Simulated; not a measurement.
Runs of the program on Li2S. The structure is cubic, space group Fm-3m (No. 225). The conventional cell has a = 5.689 Å, b = 5.689 Å, c = 5.689 Å, α = 90.00°, β = 90.00°, γ = 90.00°. S (site symmetry m-3m) is surrounded by 8 Li at 2.46 Å. Around Li (site symmetry -43m) lie 4 S at 2.46 Å.

| task | level | cell | smearing | points for each segment of the path | gap on the mesh (eV) | pressure (GPa) | relaxed volume (Å³/atom) |
| --- | --- | --- | --- | --- | --- | --- | --- |
| band structure | PBEsol | as given | fermi-dirac 0.05 eV | 14 | 3.22 | (c) | - |
| relaxation of cell and atoms | RPBE | relaxed | fermi-dirac 0.05 eV | - | 3.58 | 0.0 | 16.10 |
| relaxation of cell and atoms | PBEsol | relaxed | fermi-dirac 0.05 eV | - | (a) | 0.0 | (d) |
| band structure | LDA | as given | fermi-dirac 0.05 eV | 14 | (b) | -2.6 | - |
| relaxation of cell and atoms | PBE | relaxed | fermi-dirac 0.05 eV | - | 3.39 | 0.0 | 15.48 |
| band structure | PBE | as given | fermi-dirac 0.05 eV | 14 | 3.39 | 0.4 | - |
| relaxation of cell and atoms | LDA | relaxed | fermi-dirac 0.05 eV | - | 3.12 | 0.0 | 14.38 |
| band structure | RPBE | as given | fermi-dirac 0.05 eV | 14 | 3.55 | 2.1 | - |
| band structure | revPBE | as given | fermi-dirac 0.05 eV | 14 | 3.51 | 1.9 | - |
| single point | PBE | as given | gaussian 0.011 eV | - | 3.39 | 0.4 | - |

Alike in all rows: potentials or basis built-in PAW; no spin polarisation; k mesh 8 × 8 × 8; cutoff (eV) 420.

Q: Fill in the values left out.

A: (a) 3.20; (b) 3.17; (c) -0.7; (d) 15.07.

Caveats: the PAW data sets come from PBE, with cores solved anew for the run's functional, which leaves a small shift of forces and pressure (some runs); the plane-wave basis is chosen anew once the cell has moved, so the energies of steps on either side of that aren't comparable (some runs).

A k mesh can miss the band edges.

Run times: 10 timed runs behind this (inputs of 3 atoms) needed 0.42 to 1.5 s of wall time each (median 1.2 s), on 2 threads of Intel Xeon Platinum 8488C (Sapphire Rapids). For example: PBE single point, 0.42 s; PBE band structure, 1 s; LDA band structure, 1.1 s; RPBE band structure, 1.4 s; RPBE cell relaxation, 1.4 s; PBE cell relaxation, 1.5 s. Launch command: `dft run input.yaml --threads 2 --pin off --max-ram 5632MiB --backend cpu --events-out ev --progress --plain --runs-dir out`. This isn't a like-for-like benchmark. The hosts were shared with other jobs. The program was a development build.
